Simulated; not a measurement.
CoTe: convergence with k mesh

Input of the first run (k mesh 3 × 3 × 2); the others differ in this setting and in those tied to it:

input.yaml

```yaml
crystal:
  lattice:
    - [3.886, 0.0, 0.0]
    - [-1.943, 3.3653747191, 0.0]
    - [0.0, 0.0, 5.36]
  atoms:
    - { symbol: Te, position: [0.6666666667, 0.3333333333, 0.75] }
    - { symbol: Te, position: [0.3333333333, 0.6666666667, 0.25] }
    - { symbol: Co, position: [0.0, 0.0, 0.5], spin: 2.0 }
    - { symbol: Co, position: [0.0, 0.0, 0.0], spin: 2.0 }
hamiltonian:
  xc: pbe
  pseudopotentials: { kind: nc }
magnetization:
  spin_polarized: true
kpoints:
  mp_grid: { grid: [3, 3, 2] }
scf:
  occupations: { method: fermi_dirac, width: 0.05 }
output:
  forces: true
  stress: true
  eigenvalues: true
```

Potentials or basis: NC with PseudoDojo standard (PBE files).

The run is started by

```bash
$ dft run input.yaml --threads 2 --pin off --max-ram 5632MiB --backend cpu --events-out ev --progress --plain --runs-dir out
```

Hardware: 2 threads of Intel(R) Xeon(R) Processor @ 2.50GHz (Skylake/Cascade Lake) (shared host).

| k mesh | energy less the tightest run, at zero smearing (meV/atom) | pressure (GPa) | absolute moment (μB) | SCF cycles | CPU time (s) | peak memory (GiB) |
| --- | --- | --- | --- | --- | --- | --- |
| 3 × 3 × 2 | 5.78 | 0.30 | 0.27 | 17 | 35 | 0.62 |
| 4 × 4 × 3 | 1.83 | 0.45 | 0.03 | 30 | 87 | 0.64 |
| 5 × 5 × 3 | 1.29 | 0.28 | 0.38 | 18 | 57 | 0.67 |
| 6 × 6 × 4 | 2.32 | 0.28 | 0.30 | 18 | 110 | 0.82 |
| 7 × 7 × 5 | 1.19 | 0.18 | 0.00 | 20 | 140 | 0.85 |
| 9 × 9 × 6 | -1.36 | 0.20 | 0.00 | 17 | 220 | 1.1 |
| 11 × 11 × 7 | -0.68 | 0.17 | 0.00 | 17 | 290 | 1.3 |
| 13 × 13 × 8 | 0.00 | 0.17 | 0.00 | 17 | 460 | 1.8 |

Against the tightest run, the energy stays within 1 meV/atom from 11 × 11 × 7 on; the pressure stays within 0.1 GPa from 7 × 7 × 5 on; the absolute moment stays within 0.02 μB from 7 × 7 × 5 on. Meshes of other sizes hit other points, so gaps and Fermi surfaces needn't settle smoothly. The tightest run that finished is the yardstick and may itself not be fully converged.

Caveat, for the tightest run too: the starting moments collapsed, and a magnetic state may lie lower; the starting moments weren't kept. The run has no spin-orbit coupling, so splittings on Te are missing.
